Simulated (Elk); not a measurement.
# Ho under changes of volume

One of the cells (31.655 Å³/atom); the others are scaled copies at fixed shape and fractional positions:

```xyz
1
Lattice="0.0000 2.5108 2.5108 2.5108 0.0000 2.5108 2.5108 2.5108 0.0000" Properties=species:S:1:pos:R:3 pbc="T T T"
Ho    0.0000    0.0000    0.0000
```

This isn't the form of Ho at room conditions, which is hcp.

| Property | Result |
| --- | --- |
| Program | Elk 11.2.3 (patched build) |
| Functional | PBE |
| Potentials or basis | APW+lo converged |
| rgkmax | 10 |
| k mesh | 9 × 9 × 9 |
| Occupations | fermi-dirac, width 0.05 eV |
| Spin | collinear spin, ferromagnetic start |
| Seed fields in the spheres | [4.0] a.u. |

```tsv
volume (Å³/atom)	energy over the lowest point (meV/atom)	moment (μB per cell)
29.173	42.52	3.68
29.793	?	?
30.414	18.86	3.68
31.655	5.00	3.69
32.276	1.45	3.69
32.897	0.00	3.70
```

Problem. What does the run at 29.793 Å³/atom give?

Solution. Energy over the lowest point 29.02 meV/atom; moment 3.68 μB per cell.

Worked out: A Birch-Murnaghan fit of order 3 (a polynomial in V^(-2/3)) to the other rows has its minimum at 33.03 Å³/atom, just outside them, with B0 = V·E''(V) = 27 GPa (rough, since the energies scatter). It gives 29.41 meV/atom at 29.793 Å³/atom, against the run's 29.02. A straight line through the other rows of the moment, of slope 0.00514 μB per Å³/atom, gives 3.68 μB, against the run's 3.68.

Energies are extrapolated to zero smearing.

Caveats: no other magnetic states were tried; the magnetic or orbital state may not be the lowest.

Time and hardware: 6 timed runs behind this (PBE equation of state) needed 45 to 57 s of wall time each (median 51 s), on 4 threads of Arm Neoverse V1. Launch command: `OMP_NUM_THREADS=4 elk`. The hosts were shared with other jobs, which can slow a run.
